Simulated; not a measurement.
Settings compared: LuHg

The command:

```bash
dft run input.yaml --threads 1 --pin off --max-ram 2560MiB --backend cpu --events-out ev --progress --plain --runs-dir out
```

Input:

```yaml
crystal:
  lattice:
    - [3.63802, 0.0, 0.0]
    - [0.0, 3.63802, 0.0]
    - [0.0, 0.0, 3.63802]
  atoms:
    - { symbol: Hg, position: [0.0, 0.0, 0.0] }
    - { symbol: Lu, position: [0.5, 0.5, 0.5] }
  symmetry: { tolerance: 0.0003 }
kpoints:
  mp_grid: { grid: [5, 5, 5], shift: [0, 0, 0] }
magnetization:
  spin_polarized: false
scf:
  occupations: { method: gaussian, width: 0.2638 }
hamiltonian:
  pseudopotentials: { kind: paw }
  xc: r2scan
  hubbard:
    projectors: all-electron-ortho-atomic
    sites: [{ species: Hg, l: d, u_eff: 7.73 }]
basis:
  ecutwfc: 500
output:
  forces: true
  stress: true
  eigenvalues: true
```

Origin of the cell: a database entry, scaled a little.

Output of this run (shortened):

```
SCF iter   1: F=—  HF=-28574.205492 eV  Δρ=9.63e-2  dr2=7.19e0  dr2_τ=3.55e-1
SCF iter   2: F=—  HF=-28572.527143 eV  Δρ=3.87e-2  dr2=1.50e0  dr2_τ=6.23e-2
SCF iter   3: F=—  HF=-28572.218465 eV  Δρ=2.53e-2  dr2=4.50e-1  dr2_τ=2.14e-2
SCF iter   4: F=—  HF=-28572.008180 eV  Δρ=1.15e-2  dr2=5.75e-2  dr2_τ=2.93e-3
SCF iter   5: F=—  HF=-28572.032820 eV  Δρ=2.68e-3  dr2=2.05e-3  dr2_τ=5.29e-4
SCF iter   6: F=—  HF=-28572.031784 eV  Δρ=7.82e-4  dr2=3.84e-4  dr2_τ=1.09e-5
SCF iter   7: F=—  HF=-28572.031809 eV  Δρ=2.11e-4  dr2=1.40e-5  dr2_τ=4.29e-6
SCF iter   8: F=—  HF=-28572.031830 eV  Δρ=4.68e-5  dr2=6.13e-7  dr2_τ=1.42e-7
SCF iter   9: F=-28572.031830 eV  HF=-28572.031830 eV  Δρ=1.23e-5  dr2=5.56e-8  dr2_τ=3.03e-9
SCF 1 converged in 9 iterations: F = -28572.031830 eV  dr2 = 5.56e-8
SCF converged after 9 iterations
Free energy (F): -28572.031830 eV
Harris-Foulkes:  -28572.031830 eV  (|F-HF|=3.00e-8)
Internal energy: -28571.962719 eV  (E = F + TS)
E sigma→0 (E₀):  -28571.997275 eV
Entropy (-TS):   -0.069111 eV (-34.556 meV/atom)
Fermi energy:    16.367108 eV
--- Per-component energies (eV) ---
  E_band       = -394.555033
  E_kinetic    = 1023.764977
  E_local      = -8857.064901  (includes V_loc(G=0)·N_el)
  E_nonlocal   = 641.528621
  E_hartree    = 3738.869000
  E_xc         = -423.809159
  E_vxc        = -584.233239  (∫ρ·V_xc dr)
  E_hubbard    = 0.371173  (on-site DFT+U / exact-exchange correction)
  E_vhub       = -37.532113  (the Hubbard potential's part of the band-sum identity)
  E_paw        = -17353.548381  (= ΣΔE_a)
  E_vpaw       = -95.282410  (= ΣTr[D̂ρ^β])
  E_aug_tail   = 0.000396  (compensation charges beyond the density's cutoff)
  E_vtau       = 36.541410  (kinetic-family band-sum trace: ∫τ·v_τ [+ j·A + Jᵃ·Aᵃ] dr)
  E_ewald      = -7342.603041
  E_core_change = 0.528595  (= ΣΔE_core)
  E_smearing   = -0.069111  (= −TS)
  Σ components = -28572.031830   (vs F -28572.031830, Δ=0.00e0)
--- Forces (eV/Å), atoms counted from 1 ---
  atom   1  Hg     0.000000    -0.000000     0.000000
  atom   2  Lu     0.000000    -0.000000     0.000000
  max |Σ_I F_I| component: 0.0 eV/Å
--- Stress (GPa, compression-positive) ---
        1.478365       0.000000      -0.000000
        0.000000       1.478365       0.000000
       -0.000000       0.000000       1.478365
  P = ⅓ Tr σ = 1.4784 GPa (14.784 kbar)
Occupation matrices written to <dir>
```

The same input was run again with these changes:

1. `scf.initial_density.chi_scale` default → 0.1
2. `scf.algorithm` default → density_mixing
3. `scf.algorithm` default → direct_min
4. `scf.n_extra_bands` default → 0; `scf.occupations` { method: gaussian, width: 0.2638 } → { method: fermi_dirac, width: 0.3 }; `scf.max_iter` default → 60

| run | end | SCF iterations | P (GPa) | max force component (eV/Å) | gap on mesh (eV) | moment (μB) | ΔE(σ→0) (meV/atom) |
| --- | --- | --- | --- | --- | --- | --- | --- |
| base | converged | 9 | 1.48 | 0.000 | – | – | 0 |
| 1 | converged | 9 | 1.48 | 0.000 | – | – | 0.00 |
| 2 | converged | 9 | 1.48 | 0.000 | – | – | 0.00 |
| 3 | converged | 7 | 1.48 | 0.000 | – | – | 0.00 |
| 4 | input refused | 0 | – | – | – | – | – |

Energies are compared only where functional, datasets, charge and starting cell are the same.

Caveats of the base run: no moments, though an odd count or open d shells may carry them; no spin-orbit coupling, though heavy elements are present; the k mesh is coarse if the cell is a metal; wide smearing.

The base run ran for 5 s on 1 thread of Arm Neoverse V1, on a shared host, peak memory 0.4 GiB, from the program's own first density.
